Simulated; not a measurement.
ZnPt: one input, then a changed one

The cell is COD entry 1522602, as deposited and not checked against the literature; nothing was relaxed. The listed cell was then made from it by scaling, straining or moving an atom.

First run: DFT, PBE, PAW with the program's default frozen-core files, scalar-relativistic.

Command: `dft run input.yaml --threads 1 --pin off --max-ram 2048MiB --backend cpu --events-out ev --progress --plain --runs-dir out` The run took about 4.6 s on 1 thread of a shared machine.

```yaml
crystal:
  lattice:
    - [2.8447779443, 0.0, 0.0]
    - [0.0, 2.8447779443, 0.0]
    - [0.0, 0.0, 3.4864422432]
  atoms:
    - { symbol: Zn, position: [0.5, 0.5, 0.5] }
    - { symbol: Pt, position: [0.0, 0.0, 0.0] }
kpoints:
  mp_grid: { grid: [11, 11, 9] }
scf:
  occupations: { method: fermi_dirac, width: 0.05 }
hamiltonian:
  xc: pbe
  pseudopotentials: { kind: paw }
output:
  forces: true
  stress: true
  eigenvalues: true
  efg: { contact_densities: true }
```

Result: converged; pressure 6.47 GPa; no gap on the k mesh; 6 SCF iterations.

No spin–orbit coupling, which matters for the heavy atoms here.

The input is then changed:

```diff
@@ -14,4 +14,5 @@
   xc: pbe
   pseudopotentials: { kind: paw }
+  hubbard: { sites: [{ species: Pt, l: d, u_eff: 3.0 }], double_counting: fll }
 output:
   forces: true
```

(1) Predict the outcome of the changed run.

## Answers

(1) It converged; pressure 6.42 GPa; no gap on the k mesh; 8 SCF iterations.
